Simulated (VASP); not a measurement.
Wanted: the native input for a VASP 6.6.1 run.

| Item | Value |
| --- | --- |
| Task | single point |
| Functional | PBE |
| Potentials or basis | VASP PAW PBE potentials, release 64 (Ti_sv, O) |
| Cutoff | 520 eV |
| k mesh | 10 × 10 × 6 |
| Occupations | fermi-dirac, width 0.05 eV |
| Spin | no spin polarisation |
| Further INCAR settings | ALGO = Normal; EDIFF = 1e-07; NBANDS = 22 |

The structure of Ti2O lies in POSCAR:

```
Ti2O
1.0
    2.9194000000      0.0000000000      0.0000000000
   -1.4597000000      2.5282745638      0.0000000000
    0.0000000000      0.0000000000      4.7130000000
Ti O
2 1
Direct
    0.3420910000      0.6617090000      0.7291450000
    0.6720700000      0.3432450000      0.2837040000
    0.0126580000      0.0112720000      0.0012250000
```

The cell isn't the ideal one: atoms moved at random, drawn with an rms of 0.05 Å.

The input as run:

INCAR

```
SYSTEM = Ti2O
ALGO = Normal ; EDIFF = 1E-7
ENCUT = 520 ; GGA = PE
ISIF = 2 ; ISMEAR = -1
LASPH = .True. ; LCHARG = .False.
LREAL = .False. ; LWAVE = .False.
NBANDS = 22 ; NELM = 60
PREC = Accurate ; SIGMA = 0.05
```

KPOINTS

```
k-points
0
Gamma
  10 10 6
  0 0 0
```

Potentials or basis: VASP PAW PBE potentials, release 64 (Ti_sv, O).

The run is started by

```sh
$ cat potpaw_PBE.64/Ti_sv/POTCAR potpaw_PBE.64/O/POTCAR > POTCAR
$ mpirun -np 1 vasp_std > vasp.out
```

It gave:

| Item | Value |
| --- | --- |
| Pressure | 12.2 GPa |
| Largest force | 1.068 eV/Å |
| Band gap on the k mesh | none (metal or under the smearing width) |

Caveat: semilocal functionals often make such compounds metallic where correlation or magnetic order opens a gap, which also shifts bond lengths.

It took 2.9 min on 1 thread of AMD EPYC 9R45 (Zen 5) (shared host), peak memory 0.28 GiB.
